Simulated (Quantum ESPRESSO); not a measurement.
# ZrTiN2 (P4/mmm) in Quantum ESPRESSO: reference runs, part 2 of 2

Quantum ESPRESSO 7.5.

**3. Single point, PBE (atoms moved at random, drawn with an rms of 0.05 Å)**

Input file pw.in:

```
&CONTROL
  calculation = 'scf'
  prefix = 'pwscf'
  outdir = './tmp'
  pseudo_dir = './pseudo'
  tprnfor = .true.
  tstress = .true.
  disk_io = 'nowf'
/
&SYSTEM
  ibrav = 0
  nat = 4
  ntyp = 3
  ecutwfc = 60
  ecutrho = 480
  nbnd = 25
  occupations = 'smearing'
  smearing = 'fd'
  degauss = 0.00367493
/
&ELECTRONS
  conv_thr = 8d-10
  electron_maxstep = 120
  mixing_beta = 0.5
/
ATOMIC_SPECIES
Zr    91.2240 Zr_pbe_v1.uspp.F.UPF
Ti    47.8670 ti_pbe_v1.4.uspp.F.UPF
N     14.0070 N.pbe-n-radius_5.UPF
CELL_PARAMETERS angstrom
   3.1587430000    0.0000000000    0.0000000000
   0.0000000000    3.1587430000    0.0000000000
   0.0000000000    0.0000000000    4.4596630000
ATOMIC_POSITIONS crystal
Zr    -0.0058460000    0.0037690000    0.0092090000
Ti     0.5014910000    0.4970720000    0.4990840000
N      0.5068520000    0.5023060000   -0.0052260000
N      0.0150660000   -0.0061140000    0.5139300000
K_POINTS automatic
8 8 6 0 0 0
```

Potentials or basis: SSSP 1.3 efficiency PBE.

The run is started by

```
> OMP_NUM_THREADS=1 pw.x -in pw.in > pw.out
```

pw.out:

```text
This program is part of the open-source Quantum ESPRESSO suite
     for quantum simulation of materials; please cite
[... 6 lines left out ...]
     --------------------
     sticks:   dense  smooth     PW     G-vecs:    dense   smooth      PW
     Sum        1361     673    213                53211    18801    3227

     Using Slab Decomposition

     bravais-lattice index     =            0
     lattice parameter (alat)  =       5.9692  a.u.
     unit-cell volume          =     300.2806 (a.u.)^3
     number of atoms/cell      =            4
     number of atomic types    =            3
     number of electrons       =        34.00
     number of Kohn-Sham states=           25
     kinetic-energy cutoff     =      60.0000  Ry
     charge density cutoff     =     480.0000  Ry
     scf convergence threshold =      8.0E-10
     mixing beta               =       0.5000
     number of iterations used =            8  plain     mixing
     Exchange-correlation= PBE
                           (   1   4   3   4   0   0   0)

     celldm(1)=   5.969159  celldm(2)=   0.000000  celldm(3)=   0.000000
     celldm(4)=   0.000000  celldm(5)=   0.000000  celldm(6)=   0.000000

     crystal axes: (cart. coord. in units of alat)
               a(1) = (   1.000000   0.000000   0.000000 )
               a(2) = (   0.000000   1.000000   0.000000 )
               a(3) = (   0.000000   0.000000   1.411847 )

     reciprocal axes: (cart. coord. in units 2 pi/alat)
               b(1) = (  1.000000  0.000000  0.000000 )
               b(2) = (  0.000000  1.000000  0.000000 )
               b(3) = (  0.000000  0.000000  0.708292 )

     PseudoPot. # 1 for Zr read from file:
     Zr_pbe_v1.uspp.F.UPF
     Pseudo is Ultrasoft + core correction, Zval = 12.0
     Generated by new atomic code, or converted to UPF format
     Using radial grid of  887 points,  6 beta functions with:
                l(1) =   0
                l(2) =   0
                l(3) =   1
                l(4) =   1
                l(5) =   2
                l(6) =   2
     Q(r) pseudized with  6 coefficients,  rinner =    1.200   1.200   1.200
                                                       1.200   1.200

     PseudoPot. # 2 for Ti read from file:
     ti_pbe_v1.4.uspp.F.UPF
     Pseudo is Ultrasoft + core correction, Zval = 12.0
     Generated by new atomic code, or converted to UPF format
     Using radial grid of  851 points,  6 beta functions with:
                l(1) =   0
                l(2) =   0
                l(3) =   1
                l(4) =   1
                l(5) =   2
                l(6) =   2
     Q(r) pseudized with  6 coefficients,  rinner =    1.000   1.000   1.000
                                                       1.000   1.000

     PseudoPot. # 3 for N  read from file:
     N.pbe-n-radius_5.UPF
     Pseudo is Ultrasoft + core correction, Zval =  5.0
     Generated using "atomic" code by A. Dal Corso  v.5.1
     Using radial grid of 1085 points,  4 beta functions with:
                l(1) =   0
                l(2) =   0
                l(3) =   1
                l(4) =   1
     Q(r) pseudized with 0 coefficients

     atomic species   valence    mass     pseudopotential
     Zr               12.00    91.22400     Zr( 1.00)
     Ti               12.00    47.86700     Ti( 1.00)
     N                 5.00    14.00700     N ( 1.00)

     No symmetry found

   Cartesian axes

     site n.     atom                  positions (alat units)
         1        Zr     tau(   1) = (  -0.0058460   0.0037690   0.0130017  )
         2        Ti     tau(   2) = (   0.5014910   0.4970720   0.7046304  )
         3        N      tau(   3) = (   0.5068520   0.5023060  -0.0073783  )
         4        N      tau(   4) = (   0.0150660  -0.0061140   0.7255907  )

     number of k points=   196  Fermi-Dirac smearing, width (Ry)=  0.0037

     Number of k-points >= 100: set verbosity='high' to print them.

     Dense  grid:    53211 G-vectors     FFT dimensions: (  45,  45,  60)

     Smooth grid:    18801 G-vectors     FFT dimensions: (  30,  30,  45)

     Check: negative core charge=   -0.000005

     Initial potential from superposition of free atoms

     starting charge      32.9978, renormalised to      34.0000

     negative rho (up, down):  6.382E-02 0.000E+00
     Starting wfcs are   31 randomized atomic wfcs

     Self-consistent Calculation

     iteration #  1     ecut=    60.00 Ry     beta= 0.50
     Davidson diagonalization with overlap
     ethr =  1.00E-02,  avg # of iterations =  2.3

     negative rho (up, down):  6.365E-02 0.000E+00

     total energy              =    -258.86329204 Ry
     estimated scf accuracy    <       1.05732484 Ry

     iteration #  2     ecut=    60.00 Ry     beta= 0.50
     Davidson diagonalization with overlap
     ethr =  3.11E-03,  avg # of iterations =  3.7

     negative rho (up, down):  6.380E-02 0.000E+00

     total energy              =    -259.11176713 Ry
     estimated scf accuracy    <       0.79164676 Ry

     iteration #  3     ecut=    60.00 Ry     beta= 0.50
     Davidson diagonalization with overlap
     ethr =  2.33E-03,  avg # of iterations =  2.0

     negative rho (up, down):  6.395E-02 0.000E+00

     total energy              =    -259.25416232 Ry
     estimated scf accuracy    <       0.12442352 Ry

     iteration #  4     ecut=    60.00 Ry     beta= 0.50
     Davidson diagonalization with overlap
     ethr =  3.66E-04,  avg # of iterations =  2.7

     negative rho (up, down):  6.429E-02 0.000E+00

     total energy              =    -259.27069925 Ry
     estimated scf accuracy    <       0.00959777 Ry

     iteration #  5     ecut=    60.00 Ry     beta= 0.50
     Davidson diagonalization with overlap
     ethr =  2.82E-05,  avg # of iterations =  5.1

     negative rho (up, down):  6.466E-02 0.000E+00

     total energy              =    -259.27231942 Ry
     estimated scf accuracy    <       0.00390515 Ry

     iteration #  6     ecut=    60.00 Ry     beta= 0.50
     Davidson diagonalization with overlap
     ethr =  1.15E-05,  avg # of iterations =  2.9

     negative rho (up, down):  6.468E-02 0.000E+00

     total energy              =    -259.27281867 Ry
     estimated scf accuracy    <       0.00073789 Ry

     iteration #  7     ecut=    60.00 Ry     beta= 0.50
     Davidson diagonalization with overlap
     ethr =  2.17E-06,  avg # of iterations =  2.7

     negative rho (up, down):  6.475E-02 0.000E+00

     total energy              =    -259.27296043 Ry
     estimated scf accuracy    <       0.00006335 Ry

     iteration #  8     ecut=    60.00 Ry     beta= 0.50
     Davidson diagonalization with overlap
     ethr =  1.86E-07,  avg # of iterations =  2.2

     negative rho (up, down):  6.475E-02 0.000E+00

     total energy              =    -259.27296926 Ry
     estimated scf accuracy    <       0.00000957 Ry

     iteration #  9     ecut=    60.00 Ry     beta= 0.50
     Davidson diagonalization with overlap
     ethr =  2.82E-08,  avg # of iterations =  2.1

     negative rho (up, down):  6.474E-02 0.000E+00

     total energy              =    -259.27297057 Ry
     estimated scf accuracy    <       0.00000126 Ry

     iteration # 10     ecut=    60.00 Ry     beta= 0.50
     Davidson diagonalization with overlap
     ethr =  3.69E-09,  avg # of iterations =  2.4

     negative rho (up, down):  6.473E-02 0.000E+00

     total energy              =    -259.27297086 Ry
     estimated scf accuracy    <       0.00000007 Ry

     iteration # 11     ecut=    60.00 Ry     beta= 0.50
     Davidson diagonalization with overlap
     ethr =  2.20E-10,  avg # of iterations =  2.6

     negative rho (up, down):  6.473E-02 0.000E+00

     total energy              =    -259.27297087 Ry
     estimated scf accuracy    <       0.00000002 Ry

     iteration # 12     ecut=    60.00 Ry     beta= 0.50
     Davidson diagonalization with overlap
     ethr =  6.10E-11,  avg # of iterations =  2.2

     negative rho (up, down):  6.473E-02 0.000E+00

     End of self-consistent calculation

     Number of k-points >= 100: set verbosity='high' to print the bands.

     the Fermi energy is    16.8635 ev

!    total energy              =    -259.27297087 Ry
     estimated scf accuracy    <          2.1E-10 Ry
     smearing contrib. (-TS)   =      -0.00160708 Ry
     internal energy E=F+TS    =    -259.27136380 Ry

     The total energy is F=E-TS. E is the sum of the following terms:
     one-electron contribution =     -35.21064429 Ry
     hartree contribution      =      37.55670857 Ry
     xc contribution           =     -46.95411552 Ry
     ewald contribution        =    -214.66331256 Ry

     convergence has been achieved in  12 iterations

     negative rho (up, down):  6.473E-02 0.000E+00

     Forces acting on atoms (cartesian axes, Ry/au):

     atom    1 type  1   force =     0.02504949   -0.00692885   -0.00721257
     atom    2 type  2   force =     0.00363871    0.00210548    0.01230995
     atom    3 type  3   force =    -0.01651136   -0.00048847    0.01523869
     atom    4 type  3   force =    -0.01217684    0.00531183   -0.02033607

     Total force =     0.044630     Total SCF correction =     0.000009

     Computing stress (Cartesian axis) and pressure

     negative rho (up, down):  6.473E-02 0.000E+00
          total   stress  (Ry/bohr**3)                   (kbar)     P=      -28.31
  -0.00021443  -0.00000568   0.00000546          -31.54       -0.84        0.80
  -0.00000568  -0.00021038  -0.00000142           -0.84      -30.95       -0.21
   0.00000546  -0.00000142  -0.00015248            0.80       -0.21      -22.43

=------------------------------------------------------------------------------=
   JOB DONE.
=------------------------------------------------------------------------------=
```

It took 2.9 min on 1 thread of Arm Neoverse V2, shared host; peak memory 0.4 GiB.

What came out:

- Free energy: -3527.5885 eV
- Pressure: -2.8 GPa
- Largest force: 0.693 eV/Å
- Band gap on the k mesh: none (metal or under the smearing width)

Forces on the atoms (eV/Å):
```
Zr   0.644 -0.178 -0.185
Ti   0.094  0.054  0.317
N   -0.425 -0.013  0.392
N   -0.313  0.137 -0.523
```
